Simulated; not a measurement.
## Debugging a calculation of NbAs2

Intended: NbAs2, PBE, plane waves and PAW. The input:

```yaml
crystal:
  lattice:
    - [4.6785, -1.69115, 0.0]
    - [4.6785, 1.69115, 0.0]
    - [-3.83223, 0.0, 6.78449]
  atoms:
    - { symbol: Nb, position: [0.8444, 0.8444, 0.3044] }
    - { symbol: Nb, position: [0.1556, 0.1556, 0.6956] }
    - { symbol: As, position: [0.0729, 0.2069, 0.0257] }
    - { symbol: As, position: [0.7931, 0.9271, 0.9743] }
    - { symbol: As, position: [0.6068, 0.5828, 0.3928] }
    - { symbol: As, position: [0.4172, 0.3932, 0.6072] }
basis:
  ecutwfc: 420
kpoints:
  mp_grid: { grid: [12, 12, 6] }
hamiltonian:
  xc: pbe
  hubbard: { sites: [{ species: Fe, l: d, u_eff: 4.0 }] }
scf:
  occupations: { method: gaussian, width: 0.1 }
output:
  forces: true
  stress: true
  eigenvalues: true
```

Command:

```bash
dft run input.yaml --threads 1 --pin off --max-ram 2560MiB --backend cpu --events-out ev --progress --plain --runs-dir out
```

The program printed:

```text
Error: inconsistent input (hamiltonian.hubbard.sites[].species, crystal.atoms): hamiltonian.hubbard: Fe is not a species of this cell
```

Task: Why did this happen?

Result: The fault is a Hubbard U on a species that isn't in the cell. The entry names no atom of the cell. The cure is the entry removed.

Fix:

```diff
 hamiltonian:
-  hubbard: { sites: [{ species: Fe, l: d, u_eff: 4.0 }] }
```

The mended run converges, with a pressure of 4.78 GPa, no gap.

The mended run took 4.7 min on 1 thread of Intel(R) Xeon(R) Processor @ 2.50GHz (Skylake/Cascade Lake), on a shared host, peak memory 1.1 GiB.